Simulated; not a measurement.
Runs of the program on NiPt. It takes space group P4/mmm (No. 123, tetragonal). The conventional cell has a = 2.710 Å, b = 2.710 Å, c = 3.578 Å, α = 90.00°, β = 90.00°, γ = 90.00°. Pt (site symmetry 4/mmm) has 8 Ni at 2.62 Å and 4 Pt at 2.71 Å as nearest neighbours. Around Ni (site symmetry 4/mmm) lie 8 Pt at 2.62 Å and 4 Ni at 2.71 Å. The cell comes from a database or a generator and needn't be the stable form of this composition.

| task | level | spin | cell | k mesh | cutoff (eV) | points for each segment of the path | gap on the mesh (eV) | pressure (GPa) | moment (μB) | relaxed volume (Å³/atom) |
| --- | --- | --- | --- | --- | --- | --- | --- | --- | --- | --- |
| relaxation of cell and atoms | BLYP+D4 | collinear, ferromagnetic start | relaxed | 10 × 10 × 8 | 420 | - | none | 0.0 | 1.07 | 13.42 |
| relaxation of cell and atoms | revPBE+D3(BJ) | collinear, ferromagnetic start | relaxed | 10 × 10 × 8 | 420 | - | none | 0.0 | 1.09 | 12.80 |
| relaxation of cell and atoms | PBEsol+D4 | collinear, ferromagnetic start | relaxed | 10 × 10 × 8 | 420 | - | none | 0.0 | 1.04 | (b) |
| relaxation of cell and atoms | PBEsol | collinear, ferromagnetic start | relaxed | 10 × 10 × 8 | 420 | - | none | 0.0 | 1.07 | 12.85 |
| phonons | PBEsol | collinear, ferromagnetic start | as given | 7 × 7 × 6 | 420 | - | none | - | 1.05 | - |
| relaxation of cell and atoms | RPBE+D3(BJ) | collinear, ferromagnetic start | relaxed | 10 × 10 × 8 | 420 | - | none | 0.0 | 0.64 | (a) |
| band structure | r2SCAN | non-collinear, ferromagnetic start, SOC | as given | 7 × 7 × 6 | 500 | 14 | none | -1.1 | 1.29 | - |

Alike in all rows: potentials or basis built-in PAW; smearing fermi-dirac 0.05 eV.

Task: Estimate the missing entries.

Result: (a) 11.61; (b) 12.65.

Caveats: the PAW data sets come from PBE, with cores solved anew for the run's functional, which leaves a small shift of forces and pressure; the plane-wave basis is chosen anew once the cell has moved, so the energies of steps on either side of that aren't comparable (some runs); pairwise dispersion overbinds metals, which lowers pressure and volume (some runs); the magnetic or orbital state may not be the lowest (some runs).

A k mesh can miss the band edges, and rows without SOC leave out spin-orbit coupling on Pt.

A gap of «none» marks a metal or a gap under the smearing width.

Runs at the PBE level aren't shown here.

Wall-clock times: PBEsol phonon run, 42 s; BLYP+D4 cell relaxation (2 atoms), 62 s; PBEsol cell relaxation (2 atoms), 70 s; PBEsol+D4 cell relaxation (2 atoms), 76 s; revPBE+D3(BJ) cell relaxation (2 atoms), 88 s; r2SCAN band structure with spin-orbit coupling (2 atoms), 90 s; RPBE+D3(BJ) cell relaxation (2 atoms), 2.5 min. They ran on 2 threads of Intel Xeon at 2.5 GHz (Skylake/Cascade Lake). Launch command: `dft run input.yaml --threads 2 --pin off --max-ram 5632MiB --backend cpu --events-out ev --progress --plain --runs-dir out`. This isn't a like-for-like benchmark. The hosts were shared, and the program was a development build.
